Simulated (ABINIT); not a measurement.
# Li2O (Fm-3m) in ABINIT: further runs, part 2 of 2

ABINIT 10.8.3 (patched build).

## 3. Single point, PBEsol

Input file run.abi:

```
pp_dirpath "./"
pseudos "O.GGA_PBE-JTH.xml, Li.GGA_PBE-JTH.xml"

acell 6.2184632232 6.2184632232 6.2184632232
rprim
     0.0000000000     0.7071067812     0.7071067812
     0.7071067812     0.0000000000     0.7071067812
     0.7071067812     0.7071067812     0.0000000000
ntypat 2
znucl 8 3
natom 3
typat 1 2 2
xcart
     0.0000000000     0.0000000000     0.0000000000
     2.1985587568     2.1985587568     2.1985587568
     6.5956762705     6.5956762705     6.5956762705

ecut 23.0
pawecutdg 45.0

kptopt 1
ngkpt 4 4 4
nshiftk 1
shiftk 0.0 0.0 0.0

ixc -116133

nband 10
occopt 3
tsmear 0.00183747

nstep 100
tolvrs 1.0e-9

iomode 3
prtwf 0
prtden 0
prteig 0
prtebands 0
enunit 2
```

Potentials or basis: JTH PAW PBE v2.0.

Run with:

```
> abinit run.abi > log 2>&1
```

run.abo:

```text
.Version 10.8.3 of ABINIT
 Symmetries : space group Fm -3 m (#225); Bravais cF (face-center cubic)
================================================================================
 Values of the parameters that define the memory need of the present run
     intxc =       0    ionmov =       0      iscf =      17    lmnmax =       9
     lnmax =       5     mgfft =      30  mpssoang =       2    mqgrid =    3001
     natom =       3  nloc_mem =       2    nspden =       1   nspinor =       1
    nsppol =       1      nsym =      48    n1xccc =       1    ntypat =       2
    occopt =       3   xclevel =       2
       mpw =         896          nfft =       27000          nkpt =           8
 PAW method is used; the additional fine FFT grid is defined by:
   mgfftf=        40    nfftf =     64000
================================================================================
================================================================================

--------------------------------------------------------------------------------
------------- Echo of variables that govern the present computation ------------
--------------------------------------------------------------------------------
 -outvars: echo values of preprocessed input variables --------
            acell      6.2184632232E+00  6.2184632232E+00  6.2184632232E+00 Bohr
              amu      1.59994000E+01  6.94100000E+00
             ecut      2.30000000E+01 Hartree
           enunit           2
              ixc     -116133
         kptrlatt        4    0    0      0    4    0      0    0    4
          kptrlen      2.48738529E+01
            natom           3
            nband          10
            ngfft          30      30      30
          ngfftdg          40      40      40
             nkpt           8
            nstep         100
             nsym          48
           ntypat           2
           occopt           3
        pawecutdg      4.50000000E+01 Hartree
         pawxcdev           0
           prtden           0
        prtebands           0
           prteig           0
            prtwf           0
            rprim      0.0000000000E+00  7.0710678120E-01  7.0710678120E-01
                       7.0710678120E-01  0.0000000000E+00  7.0710678120E-01
                       7.0710678120E-01  7.0710678120E-01  0.0000000000E+00
          spgroup         225
           tolvrs      1.00000000E-09
           tsmear      1.83747000E-03 Hartree
            typat      1  2  2
           useylm           1
           xangst      0.0000000000E+00  0.0000000000E+00  0.0000000000E+00
                       1.1634271902E+00  1.1634271902E+00  1.1634271902E+00
                       3.4902815706E+00  3.4902815706E+00  3.4902815706E+00
            xcart      0.0000000000E+00  0.0000000000E+00  0.0000000000E+00
                       2.1985587569E+00  2.1985587569E+00  2.1985587569E+00
                       6.5956762707E+00  6.5956762707E+00  6.5956762707E+00
             xred      0.0000000000E+00  0.0000000000E+00  0.0000000000E+00
                       2.5000000000E-01  2.5000000000E-01  2.5000000000E-01
                       7.5000000000E-01  7.5000000000E-01  7.5000000000E-01
            znucl        8.00000    3.00000

================================================================================

 chkinp: Checking input parameters for consistency.

================================================================================
== DATASET  1 ==================================================================

--- !DatasetInfo
iteration_state: {dtset: 1, }
dimensions: {natom: 3, nkpt: 8, mband: 10, nsppol: 1, nspinor: 1, nspden: 1, mpw: 896, }
cutoff_energies: {ecut:  23.0, pawecutdg:  45.0, }
electrons: {nelect:   1.20000000E+01, charge:   0.00000000E+00, occopt:   3.00000000E+00, tsmear:   1.83747000E-03, }
[... 114 lines left out ...]
 ----iterations are completed or convergence reached----

 Mean square residual over all n,k,spin=   63.457E-07; max=  50.765E-05
 reduced coordinates (array xred) for    3 atoms
       0.000000000000      0.000000000000      0.000000000000
       0.250000000000      0.250000000000      0.250000000000
       0.750000000000      0.750000000000      0.750000000000
 rms dE/dt=  3.5060E-31; max dE/dt=  0.0000E+00; dE/dt below (all hartree)
    1       0.000000000000      0.000000000000      0.000000000000
    2       0.000000000000     -0.000000000000      0.000000000000
    3       0.000000000000      0.000000000000      0.000000000000

 cartesian coordinates (angstrom) at end:
    1      0.00000000000000     0.00000000000000     0.00000000000000
    2      1.16342719018484     1.16342719018484     1.16342719018484
    3      3.49028157055451     3.49028157055451     3.49028157055451

 cartesian forces (hartree/bohr) at end:
    1     -0.00000000000000     0.00000000000000    -0.00000000000000
    2      0.00000000000000    -0.00000000000000     0.00000000000000
    3     -0.00000000000000     0.00000000000000    -0.00000000000000
 frms,max,avg= 5.6381269E-32 7.9735155E-32   0.000E+00  0.000E+00  0.000E+00 h/b

 cartesian forces (eV/Angstrom) at end:
    1     -0.00000000000000     0.00000000000000    -0.00000000000000
    2      0.00000000000000    -0.00000000000000     0.00000000000000
    3     -0.00000000000000     0.00000000000000    -0.00000000000000
 frms,max,avg= 2.8992414E-30 4.1001465E-30   0.000E+00  0.000E+00  0.000E+00 e/A
 length scales=  6.218463223200  6.218463223200  6.218463223200 bohr
              =  3.290669022323  3.290669022323  3.290669022323 angstroms
 Fermi (or HOMO) energy (hartree) =   0.10551   Average Vxc (hartree)=  -0.35081
 Eigenvalues (hartree) for nkpt=   8  k points:
 kpt#   1, nband= 10, wtk=  0.01563, kpt=  0.0000  0.0000  0.0000 (reduced coord)
  -1.55269   -1.54065   -0.56000    0.00317    0.00317    0.00317    0.18609    0.43201
   0.43201    0.43201
      occupation numbers for kpt#   1
   2.00000    2.00000    2.00000    2.00000    2.00000    2.00000    0.00000    0.00000
   0.00000    0.00000
 prteigrs : prtvol=0 or 1, do not print more k-points.

 Fermi (or HOMO) energy (eV) =   2.87099   Average Vxc (eV)=  -9.54598
 Eigenvalues (   eV  ) for nkpt=   8  k points:
 kpt#   1, nband= 10, wtk=  0.01563, kpt=  0.0000  0.0000  0.0000 (reduced coord)
 -42.25071  -41.92319  -15.23842    0.08621    0.08621    0.08621    5.06381   11.75570
  11.75570   11.75570
 prteigrs : prtvol=0 or 1, do not print more k-points.

--- !EnergyTerms
iteration_state     : {dtset: 1, }
comment             : Components of total free energy in Hartree
kinetic             :  1.08202726259991E+01
hartree             :  7.03694537289404E+00
xc                  : -4.24559860833292E+00
Ewald energy        : -1.84744399458297E+01
psp_core            :  1.13188205378104E+00
local_psp           : -2.03992130477331E+01
PAW spherical_terms : -7.01056193262802E+00
internal            : -3.11407134818496E+01
'-kT*entropy'       :  9.39711531092180E-16
total_energy        : -3.11407134818496E+01
total_energy_eV     : -8.47381982530037E+02
...

--- !EnergyTermsDC
iteration_state     : {dtset: 1, }
comment             : '"Double-counting" decomposition of free energy'
band_energy         : -7.53898283491330E+00
Ewald energy        : -1.84744399458297E+01
psp_core            :  1.13188205378104E+00
xc_dc               : -5.74730493297438E+00
PAW spherical_terms : -5.11867971903759E-01
internal            : -3.11407136318401E+01
'-kT*entropy'       :  9.39711531092180E-16
total_energy_dc     : -3.11407136318401E+01
total_energy_dc_eV  : -8.47381986611487E+02
...

--- !EnergyTermsWithPAWCore
iteration_state     : {dtset: 1, }
comment             : 'Components of total free energy, including PAW core contributions'
Total energy        : -9.00626241916906E+01
Total energy DC     : -9.00626243416812E+01
Total energy (eV)   : -2.45072885320673E+03
Total energy DC (eV): -2.45072885728818E+03
...

 Cartesian components of stress tensor (hartree/bohr^3)
  sigma(1 1)=  1.34754899E-04  sigma(3 2)=  0.00000000E+00
  sigma(2 2)=  1.34754899E-04  sigma(3 1)=  0.00000000E+00
  sigma(3 3)=  1.34754899E-04  sigma(2 1)=  0.00000000E+00

-Cartesian components of stress tensor (GPa)         [Pressure= -3.9646E+00 GPa]
- sigma(1 1)=  3.96462601E+00  sigma(3 2)=  0.00000000E+00
- sigma(2 2)=  3.96462601E+00  sigma(3 1)=  0.00000000E+00
- sigma(3 3)=  3.96462601E+00  sigma(2 1)=  0.00000000E+00

== END DATASET(S) ==============================================================
================================================================================

 -outvars: echo values of variables after computation  --------
            acell      6.2184632232E+00  6.2184632232E+00  6.2184632232E+00 Bohr
           etotal     -3.1140713632E+01
            fcart     -3.9867577529E-32  3.9867577529E-32 -3.9867577529E-32
                       7.9735155057E-32 -7.9735155057E-32  7.9735155057E-32
                      -3.9867577529E-32  3.9867577529E-32 -3.9867577529E-32
            rprim      0.0000000000E+00  7.0710678120E-01  7.0710678120E-01
                       7.0710678120E-01  0.0000000000E+00  7.0710678120E-01
                       7.0710678120E-01  7.0710678120E-01  0.0000000000E+00
           strten      1.3475489899E-04  1.3475489899E-04  1.3475489899E-04
                       0.0000000000E+00  0.0000000000E+00  0.0000000000E+00
           xangst      0.0000000000E+00  0.0000000000E+00  0.0000000000E+00
                       1.1634271902E+00  1.1634271902E+00  1.1634271902E+00
                       3.4902815706E+00  3.4902815706E+00  3.4902815706E+00
             xred      0.0000000000E+00  0.0000000000E+00  0.0000000000E+00
                       2.5000000000E-01  2.5000000000E-01  2.5000000000E-01
                       7.5000000000E-01  7.5000000000E-01  7.5000000000E-01
 Calculation completed.
```

Wall time 9.8 s (1 thread of Intel Xeon Platinum 8488C (Sapphire Rapids), shared host); peak memory 0.09 GiB.

What came out:

- Free energy: -847.3820 eV
- Pressure: -4.0 GPa
- Band gap on the k mesh: 4.77 eV, indirect (least direct gap 4.98 eV)
- Valence electrons inside the program's atomic spheres: O 4.51; Li 2.13

Caveat: the k mesh is coarse (spacing up to 0.58 Å⁻¹), so the values aren't converged; the PAW data sets were made with another functional, which shifts forces and pressure a little. A k mesh can miss the band edges.
